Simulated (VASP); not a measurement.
# G0W0: compounds in the rock-salt structure

PBE, GW, VASP 6.6.1. GW scheme: G0W0; Iterations: 1. Cutoff, mesh and other numerical settings are chosen for each system.

| System | k mesh | Response cutoff (eV) | Quasiparticle gap on the mesh (eV) | Gap of the starting point on the mesh (eV) | Quasiparticle gap at the zone centre (eV) | Starting gap at the zone centre (eV) |
|---|---|---|---|---|---|---|
| KF | 4 × 4 × 4 | 160 | 9.67 | 6.18 | 9.67 | 6.18 |
| MgS | 4 × 4 × 4 | 160 | 4.29 | 2.75 | 5.20 | 3.70 |
| CaS | 4 × 4 × 4 | 160 | 4.16 | 2.35 | 5.52 | 4.15 |
| MnS | 3 × 3 × 3 | 130 | 2.54 | 1.16 | 3.71 | 2.49 |
| BaS | 4 × 4 × 4 | 130 | 3.42 | 2.20 | 4.87 | 3.69 |
| PbS | 4 × 4 × 4 | 160 | 0.68 | 0.36 | 7.37 | 7.38 |
| LiCl | 4 × 4 × 4 | 200 | 8.96 | 6.32 | 8.96 | 6.32 |
| KCl | 4 × 4 × 4 | 130 | 7.93 | 5.19 | 7.93 | 5.19 |

Over these 8 rows, gap of the starting point on the mesh rises as quasiparticle gap on the mesh rises (rank correlation 0.98).

Limits: The gaps are those between levels on the mesh, so band edges that lie off it aren't seen; spin-orbit coupling is left out, which matters most with heavy elements; with meshes this small the screening of crystals with small gaps comes out far too strong, so their corrections aren't converged.

## Input for LiCl

INCAR.step1:
```
PREC = Accurate
ENCUT = 300
ISMEAR = 0
SIGMA = 0.05
LASPH = True
LREAL = False
GGA = PE
ALGO = Normal
EDIFF = 1E-8
NELM = 150
LWAVE = True
LCHARG = False
KPAR = 4
```

INCAR.step2, as INCAR.step1 but for:
```
- ALGO = Normal
- NELM = 150
+ ALGO = Exact
+ NELM = 1
+ ISTART = 1
+ NBANDS = 220
+ LOPTICS = True
```

INCAR.step3:
```
PREC = Accurate
ENCUT = 300
ISMEAR = 0
SIGMA = 0.05
LASPH = True
LREAL = False
GGA = PE
ALGO = EVGW0
NBANDS = 220
NBANDSGW = 8
ENCUTGW = 200
NOMEGA = 48
PRECFOCK = Fast
ISTART = 1
LWAVE = False
LCHARG = False
NELMGW = 1
KPAR = 4
```

KPOINTS:
```
k-points
0
Gamma
  4 4 4
```

POSCAR:
```
LiCl
1.0
    0.0000000000      2.5647700000      2.5647700000
    2.5647700000      0.0000000000      2.5647700000
    2.5647700000      2.5647700000      0.0000000000
Cl Li
1 1
Direct
    0.5000000000      0.5000000000      0.5000000000
    0.0000000000      0.0000000000      0.0000000000
```

Commands (each step's output is kept before the next begins):
```
cat potpaw_PBE.64/Cl_GW/POTCAR potpaw_PBE.64/Li_GW/POTCAR > POTCAR
cp INCAR.step1 INCAR
mpirun -np 4 vasp_std > vasp.out
cp INCAR.step2 INCAR
mpirun -np 4 vasp_std > vasp.out
cp INCAR.step3 INCAR
mpirun -np 4 vasp_std > vasp.out
```

Run times: 8 timed runs behind this (inputs of 2 to 4 atoms) needed 18 s to 2.7 min of wall time each (median 51 s), on 4 MPI ranks of various AMD EPYC and Intel Xeon processors. The hosts were shared with other jobs.
